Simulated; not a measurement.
CaSi2:

```
Ca Si
1.0
     1.91913    1.10801    5.27851
    -1.91913    1.10801    5.27851
     0.00000   -2.21602    5.27851
Ca Si
1 2
Direct
  0.00000 0.00000 0.00000
  0.19684 0.19684 0.19684
  0.80316 0.80316 0.80316
```

The cell is a database's computed one.

A run of the program on this cell left the log below. Logs are shortened: lines on timing, memory, paths and dates and some standing lists are left out, and cuts for length are marked.

```text
Warning: RAYON_NUM_THREADS=2 ignored (pool sized by the plan → 2); use --threads N
basis.fft_grid_basis auto: the FFT boxes are laid along the combinations [[1, 0, -1], [0, 1, -1], [0, 0, 1]] of the cell's own vectors, 3.838, 3.838 and 5.725 Å long. The dense box has 30×30×45 points. Along the cell's own vectors, as sized, it would have 45×45×45, 2.25 times as many. Of the 12 symmetry operations that the crystal satisfies within crystal.symmetry.tolerance (time reversal apart; of a slab, those that keep its plane) the dense box along the cell's own vectors carries 12, and the one as laid loses 8 of those. basis.fft_grid_basis: typed keeps the cell's own vectors: state it where this run's energies or levels are differenced outside the engine with another run's, or held beside a run that keeps those vectors.
scf.n_extra_bands = 7 over 9 filled bands (N_el = 18.0): the run solves 16 bands
Engine: dft, x86_64-unknown-linux-gnu
Pseudopotentials: kind: paw
Pseudopotential: Ca, paw, valence charge 10, recommended cutoff 500 eV (meta_gga), Ca.paw
Pseudopotential: Si, paw, valence charge 4, recommended cutoff 500 eV (meta_gga), Si.paw
Functional definition: r2SCAN
  parameter k0 = 0.174
  parameter k1 = 0.065
  parameter a1 = 4.9479
  exchange = r2scan_x(k0 = k0, k1 = k1, a1 = a1)
  correlation = r2scan_c
Crystal: 3 atoms, lattice volume = 67.346 Å³
Basis set: ecut = 500 eV, 1705 PW (Γ), FFT grids on a1−a3, a2−a3, a3, exchange–correlation on 120×120×180 points (64 copies of the dense FFT grid, shifted against one another)
Bands: 16, of which v1, the nominal top of the filled ones, is band 9 counted from 1 (8 counted from 0)
Symmetry: 12 space group operations
Space group: R-3m (ITA 166), of the structure as read, at distance tolerance 4.1e-5 Å
k-points: 65 of 512
Non-local potential: Ca, projectors of the file, l = 0: 3, l = 1: 2, l = 2: 2
Non-local potential: Si, projectors of the file, l = 0: 2, l = 1: 2, l = 2: 2
PAW form: soft (Blöchl's): semilocal exchange-correlation on the pseudo side does not see the compensation charge
PAW frozen core: Ca, regenerated for the run's functional (the file was generated under x = pbe(κ = 0.804, μ = 0.2195149727645171), c = pbe(β = 0.06672455060314922))
PAW frozen core: Si, regenerated for the run's functional (the file was generated under x = pbe(κ = 0.804, μ = 0.2195149727645171), c = pbe(β = 0.06672455060314922))
PAW one-centre angular grid: Ca, 302 points (default); XC on 160 Gauss nodes
PAW one-centre angular grid: Si, 302 points (default); XC on 160 Gauss nodes
Initial density: superposition of atomic densities (neutral atoms: chi_scale 0, normalization atom), corrected by the library's trained network
Initial wavefunctions: pseudopotential atomic-orbital guess
Functional: x = r2scan, c = r2scan; τ floored in thin density (d = 2e-4 eV/Å³)
SCF iter   1: F=—  HF=-3101.039124 eV  |F-HF|=—  |Δ(HF+E_count)|=         —  Δρ=5.15e-3  dr2=2.32e-2  dr2_τ=1.35e-2  ethr=1.77e-3  ⟨swp⟩=7.6  Hψ=7515  notcnv=0  defer=20
preconditioner: auto → Kerker (q_TF=auto, 2.190 Å⁻¹)  [metal: Δε(μ)=0.037 eV  Ē_g=8.548 eV  σ=0.050 eV  W_gap=0.18  n_scr=14 (ndim 8)  ℏωp=14.3 eV  f_vac=0.000  D(μ)=0.69/eV (n_scr^D=2)]
SCF iter   2: F=—  HF=-3101.100197 eV  |F-HF|=—  |Δ(HF+E_count)|=   6.11e-2  Δρ=3.35e-3  dr2=1.24e-2  dr2_τ=7.61e-5  ethr=1.29e-4  ⟨swp⟩=2.3  Hψ=2311  notcnv=0  defer=100
SCF iter   3: F=—  HF=-3101.098674 eV  |F-HF|=—  |Δ(HF+E_count)|=   1.52e-3  Δρ=5.76e-4  dr2=4.06e-4  dr2_τ=3.64e-5  ethr=6.87e-5  ⟨swp⟩=2.8  Hψ=1697  notcnv=0  defer=100
SCF iter   4: F=—  HF=-3101.098872 eV  |F-HF|=—  |Δ(HF+E_count)|=   1.99e-4  Δρ=2.28e-4  dr2=6.81e-5  dr2_τ=9.81e-7  ethr=2.26e-6  ⟨swp⟩=2.4  Hψ=1257  notcnv=0  defer=100
SCF iter   5: F=—  HF=-3101.098890 eV  |F-HF|=—  |Δ(HF+E_count)|=   1.77e-5  Δρ=5.17e-5  dr2=2.19e-6  dr2_τ=2.23e-7  ethr=3.78e-7  ⟨swp⟩=2.2  Hψ=1316  notcnv=0  defer=100
SCF iter   6: F=—  HF=-3101.098890 eV  |F-HF|=—  |Δ(HF+E_count)|=   2.95e-7  Δρ=1.96e-5  dr2=3.52e-7  dr2_τ=6.26e-9  ethr=1.21e-8  ⟨swp⟩=2.3  Hψ=1268  notcnv=0  defer=100
SCF iter   7: F=-3101.098891 eV  HF=-3101.098891 eV  |F-HF|=5.91e-10  |Δ(HF+E_count)|=   1.10e-7  Δρ=3.51e-6  dr2=1.38e-8  dr2_τ=1.62e-10  ethr=5.56e-10  ⟨swp⟩=9.2  Hψ=5761  notcnv=0
SCF 1 converged in 7 iterations: F = -3101.098891 eV  dr2 = 1.38e-8
  greatest PAW one-centre occupation: 0.995 electrons in one spin orbital (limit 2), on the Ca atom at site 0 (counted from 0), in its partial waves of l = 0
NSCF: frozen V_eff on 130 k-points
SCF converged after 7 iterations
Free energy (F): -3101.098891 eV
Harris-Foulkes:  -3101.098891 eV  (|F-HF|=5.91e-10)
Internal energy: -3101.093208 eV  (E = F + TS)
E sigma→0 (E₀):  -3101.096049 eV
Entropy (-TS):   -0.005683 eV (-1.894 meV/atom)
Fermi energy:    7.532982 eV
--- Per-component energies (eV) ---
  E_band       = -138.819400
  E_kinetic    = 358.888639
  E_local      = -836.431325  (includes V_loc(G=0)·N_el)
  E_nonlocal   = 112.974535
  E_hartree    = 284.867191
  E_xc         = -239.894909
  E_vxc        = -293.310789  (∫ρ·V_xc dr)
  E_paw        = -1902.626985  (= ΣΔE_a)
  E_vpaw       = -66.051004  (= ΣTr[D̂ρ^β])
  E_aug_tail   = 0.000005  (compensation charges beyond the density's cutoff)
  E_vtau       = 15.374671  (kinetic-family band-sum trace: ∫τ·v_τ [+ j·A + Jᵃ·Aᵃ] dr)
  E_ewald      = -878.496827
  E_core_change = -0.373531  (= ΣΔE_core)
  E_smearing   = -0.005683  (= −TS)
  E_closure    = 0.000000  (closes the sum)
  Σ components = -3101.098891   (vs F -3101.098891, Δ=0.00e0)
--- Forces (eV/Å), atoms counted from 1 ---
  atom   1  Ca     0.00000000     0.00000000     0.00000000
  atom   2  Si     0.00000000     0.00000000     0.00068296
  atom   3  Si     0.00000000    -0.00000000    -0.00068296
  max |Σ_I F_I| component: 1.85e-17 eV/Å
--- Stress (GPa, compression-positive) ---
       -0.001749      -0.000000      -0.000000
       -0.000000      -0.001749       0.000000
       -0.000000       0.000000      -0.242024
  P = ⅓ Tr σ = -0.0818 GPa (-0.818 kbar)
--- Band table (eV; the first three rows and the last of 65) ---
  k-point 0: bands = ["-35.4682", "-15.6241", "-15.5755", "-15.5755", "-4.4382", "2.8480", "4.9653", "6.2898", "6.2898", "9.5824", "10.4610", "10.4610", "10.6118", "10.6118", "12.0183", "12.4556"]
  k-point 1: bands = ["-35.4664", "-15.6204", "-15.5972", "-15.5804", "-4.2330", "2.8207", "5.1452", "5.2374", "5.9626", "9.7301", "10.1894", "10.3540", "11.0576", "11.5583", "11.8630", "12.1069"]
  k-point 2: bands = ["-35.4619", "-15.6492", "-15.6114", "-15.5923", "-3.6361", "2.2881", "3.9880", "5.3636", "5.7739", "8.7108", "9.3924", "10.6900", "10.8081", "12.0186", "12.3116", "12.8001"]
  k-point 64: bands = ["-35.4681", "-15.6374", "-15.5757", "-15.5757", "-4.1428", "1.2497", "6.6120", "6.6120", "7.9416", "8.8165", "9.2478", "9.2478", "10.5286", "10.8499", "10.8499", "12.4276"]
```

Task: What input gives this log?

Result: Band structure with r2SCAN, no spin polarisation. The files as run (others can give the same):

input.yaml
```yaml
crystal:
  lattice:
    - [1.9191307342, 1.108010646, 5.2785132902]
    - [-1.9191307342, 1.108010646, 5.2785132902]
    - [0.0, -2.216021292, 5.2785132902]
  atoms:
    - { symbol: Ca, position: [0.0, 0.0, 0.0] }
    - { symbol: Si, position: [0.19683955, 0.19683955, 0.19683955] }
    - { symbol: Si, position: [0.80316045, 0.80316045, 0.80316045] }
hamiltonian:
  xc: r2scan
  pseudopotentials: { kind: paw }
kpoints:
  mp_grid: { grid: [8, 8, 8] }
  band_path:
    path:
      - [[0.0, 0.0, 0.0], [0.5, 0.0, 0.0], [0.5, 0.1960413618, -0.1960413618]]
      - [[0.8039586382, 0.5, 0.1960413618], [0.5, 0.5, 0.5], [0.0, 0.0, 0.0], [0.3480206809, 0.0, -0.3480206809]]
      - [[0.6519793191, 0.3480206809, 0.0], [0.5, 0.5, 0.0], [0.6519793191, 0.6519793191, 0.1960413618], [0.5, 0.5, 0.5]]
      - [[0.5, 0.0, 0.0], [0.8039586382, 0.3480206809, 0.3480206809]]
    npoints: 14
scf:
  occupations: { method: fermi_dirac, width: 0.05 }
  n_extra_bands: 7
output:
  forces: true
  stress: true
  eigenvalues: true
  fatbands: false
```

Potentials or basis: built-in PAW.
Launch:
```console
$ dft run input.yaml --threads 2 --pin off --max-ram 5632MiB --backend cpu --events-out ev --progress --plain --runs-dir out
```

Caveat: the PAW data sets come from PBE, with cores solved anew for the run's functional, which leaves a small shift of forces and pressure.

The r2SCAN band structure behind this (3 atoms in its input) needed 7 s on 2 threads of Intel Xeon Platinum 8259CL (Skylake/Cascade Lake), with a peak memory of 0.59 GiB. The host was shared, so the time is rough. The program was a development build.
